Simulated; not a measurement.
# KSrVO4: Field gradients at the nuclei

The cell is a structure deposited in the COD, its atoms then relaxed with PBE in this cell.

Space group P2_12_12_1 (No. 19); a = 5.8650, b = 7.4910, c = 10.0210 Å.

```csv
site,Wyckoff,site symmetry,x,y,z
K,4a,1,0.5172,0.5912,0.9234
Sr,4a,1,0.9793,0.2513,0.8015
V,4a,1,0.0167,0.4743,0.0846
O13,4a,1,0.2645,0.9872,0.8301
O17,4a,1,0.0708,0.2525,0.0619
O21,4a,1,0.7444,0.9444,0.8259
O25,4a,1,0.0070,0.5718,0.9285
```

One atom of each set is listed.

The numbers come from a DFT calculation (r2SCAN, plane waves and PAW, scalar-relativistic, 500 eV cutoff, Γ-centred 4×3×2 k-points, Fermi–Dirac smearing 0.02 eV).

C_Q = eQV_zz/h, which is 24.18 MHz for Q = 1 b and V_zz = 10²¹ V/m²; η = (V_xx − V_yy)/V_zz. ν_Q = 3|C_Q|/[2I(2I − 1)].

³⁹K: I = 3/2, Q = 60.30 mb; ⁸⁷Sr: I = 9/2, Q = 305.0 mb; ⁵¹V: I = 7/2, Q = -52.00 mb; O-17: I = 5/2, Q = -25.58 mb. Q values from Pyykkö, Mol. Phys. 116, 1328 (2018).

```tsv
site	atoms	first shell	C_Q (MHz)	η	ν_Q (MHz)
K	4	1 O at 2.60 Å; also 8 O at 2.88–3.13 Å	-1.88	0.79	0.941
Sr	4	8 O at 2.52–2.76 Å	34.7	0.87	1.45
V	4	4 O at 1.71–1.73 Å	-2.32	1.00	0.166
O13	4	1 V at 1.73 Å; also 2 Sr at 2.61–2.63 Å, 2 K at 2.92–2.95 Å	-0.895	0.57	0.134
O17	4	1 V at 1.71 Å; also 1 K at 2.60 Å, 2 Sr at 2.66–2.76 Å	-0.688	0.90	0.103
O21	4	1 V at 1.72 Å; also 2 Sr at 2.52–2.69 Å, 3 K at 2.99–3.13 Å	-0.701	0.68	0.105
O25	4	1 V at 1.73 Å; also 2 Sr at 2.67–2.72 Å, 3 K at 2.88–3.00 Å	-0.898	0.63	0.135
```

At O13, O21 and O25 V_zz points along its bond to V (within 9°) in each case.

The largest force is 0.4 eV/Å, so the atoms aren't at the calculated equilibrium and relaxing them would move these values. Without spin–orbit coupling (the program notes it for Sr) the gradients can shift by some per cent, and by up to a factor of two, as the program warns. Where η is near 1 the sign of V_zz means little.

The run took 4.9 min of wall time (4.9 min of CPU time) and 1.7 GiB at its peak, on 1 thread of Arm Neoverse V1 (aarch64; 8 cores open to the job, memory cap 3.0 GiB, no GPU), a shared host with a load of 0.6 a core.
